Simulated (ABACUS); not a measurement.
The system is CaH2O2 (Portlandite).

```
Ca O H
1.0
     3.58900    0.00000    0.00000
    -1.79450    3.10817    0.00000
     0.00000    0.00000    4.91100
Ca O H
1 2 2
Direct
  0.00000 0.00000 0.00000
  0.66667 0.33333 0.23410
  0.33333 0.66667 0.76590
  0.66667 0.33333 0.42850
  0.33333 0.66667 0.57150
```

- Program: ABACUS 3.10.1
- Task: single point
- Functional: PBE
- Potentials or basis: PseudoDojo NC SR 0.4.1 PBE standard
- Cutoff: 1143 eV
- Density cutoff: 4572 eV
- Basis: plane waves
- k mesh: 9 × 9 × 6
- Occupations: fermi-dirac, width 0.05 eV
- Spin: no spin polarisation

On this cell: pressure 2.1 GPa; largest force 0.596 eV/Å; band gap on the k mesh 4.28 eV, direct.

The same run follows on a disturbed copy (atoms moved at random, drawn with an rms of 0.05 Å):

```
CELL_PARAMETERS angstrom
3.58900 0.00000 0.00000
-1.79450 3.10817 0.00000
0.00000 0.00000 4.91100
ATOMIC_POSITIONS crystal
Ca 0.99240 0.98118 0.98743
O 0.66181 0.31812 0.23757
O 0.33240 0.65533 0.76991
H 0.65755 0.32663 0.42229
H 0.32576 0.66268 0.56793
```

Question: What changes?

Answer: The energy moves by +24.6 meV/atom; pressure 3.1 GPa; largest force 3.598 eV/Å; band gap on the k mesh 4.24 eV, direct.

Forces on the atoms (eV/Å):
```
Ca   0.024  0.114  0.542
O    0.111 -0.111 -3.594
O   -0.090 -0.045 -1.359
H   -0.104  0.087  3.367
H    0.059 -0.045  1.044
```

Stress tensor (GPa, compression positive):
```
 1.57  0.08 -0.33
 0.08  1.23  0.57
-0.33  0.57  6.54
```

Caveats: an odd mesh through Γ misses points on the zone boundary, where band edges often lie.

Of two timed runs behind this (PBE single point; inputs of 5 atoms), the shorter took 31 s of wall time and the longer 87 s, on 4 MPI ranks of Intel Xeon Platinum 8488C (Sapphire Rapids). Launch command: `OMP_NUM_THREADS=1 mpirun -np 4 abacus > log`. The hosts were shared with other jobs, which can slow a run.
